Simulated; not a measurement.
Runs of the program on LaNiC2. Symmetry: Amm2, No. 38, orthorhombic system. Conventional cell: a = 3.997 Å, b = 4.539 Å, c = 6.119 Å, α = 90.00°, β = 90.00°, γ = 90.00°. Around La (site symmetry mm2) lie 8 C at 2.80 to 2.83 Å and 6 Ni at 3.10 to 3.11 Å. Ni (site symmetry mm2) has 4 C at 1.97 to 2.02 Å as nearest neighbours. C (site symmetry m) has 1 C at 1.36 Å as nearest neighbours. The cell is a database's computed one.

| task | level | potentials or basis | U | cell | k mesh | cutoff (eV) | points for each segment of the path | hubbard projectors | double counting | gap on the mesh (eV) | pressure (GPa) | moment (μB) | relaxed volume (Å³/atom) | largest force (eV/Å) |
| --- | --- | --- | --- | --- | --- | --- | --- | --- | --- | --- | --- | --- | --- | --- |
| phonons | LDA | built-in PAW | - | as given | 6 × 6 × 6 | 420 | - | - | - | none | - | 0.00 | - | - |
| relaxation of cell and atoms | BLYP+D3(BJ) | built-in PAW | - | relaxed | 7 × 7 × 7 | 420 | - | - | - | none | 0.0 | 0.00 | 13.83 | 0.01 |
| band structure | PBEsol | built-in PAW | - | as given | 7 × 7 × 7 | 420 | 14 | - | - | none | -3.7 | 0.00 | - | (c) |
| relaxation of cell and atoms | PBE+D3(BJ) | built-in PAW | - | relaxed | 7 × 7 × 7 | 420 | - | - | - | - | 0.0 | 0.00 | 13.64 | - |
| relaxation of cell and atoms | PBEsol+U | built-in PAW | La f U = 6 eV, Ni d U = 5.3 eV | relaxed | 7 × 7 × 7 | 420 | - | ortho-atomic (the default) | fll (the default) | - | 0.0 | 0.00 | 13.78 | - |
| single point | PBE | built-in PAW | - | as given | 5 × 5 × 5 | 420 | - | - | - | none | 1.7 | 0.00 | - | 0.14 |
| density of states | r2SCAN | built-in PAW | - | as given | 7 × 7 × 7 | 500 | - | - | - | none | (a) | 0.00 | - | (b) |

Alike in all rows: spin collinear, ferromagnetic start; smearing fermi-dirac 0.05 eV.

Question: Fill in the values left out.

Answer: (a) 0.1; (b) 0.12; (c) 0.24.

Caveats: the starting moments weren't kept (some runs); the PAW data sets come from PBE, with cores solved anew for the run's functional, which leaves a small shift of forces and pressure (some runs); the plane-wave basis is chosen anew once the cell has moved, so the energies of steps on either side of that aren't comparable (some runs); the magnetic or orbital state may not be the lowest (some runs); pairwise dispersion overbinds metals, which lowers pressure and volume (some runs); spin-orbit coupling is left out, which moves the levels of the heavy elements (some runs); the U is typed as a test and isn't derived for this compound (some runs).

A k mesh can miss the band edges, and the runs leave out spin-orbit coupling on La.

A gap of «none» marks a metal or a gap under the smearing width.

Time and hardware: 7 timed runs behind this needed 9.9 s to 2.7 min of wall time each (median 94 s), on 2 threads of Arm Neoverse V1. For example: PBE single point (4 atoms), 9.9 s; PBEsol band structure (4 atoms), 33 s; BLYP+D3(BJ) cell relaxation (4 atoms), 94 s; PBE+D3(BJ) cell relaxation (4 atoms), 99 s; PBEsol+U cell relaxation (4 atoms), 2.2 min; LDA phonon run, 2.7 min. Launch command: `dft run input.yaml --threads 2 --pin off --max-ram 5120MiB --backend cpu --events-out ev --progress --plain --runs-dir out`. Each time covers all that its run computed. The hosts were shared with other jobs. The program was a development build.
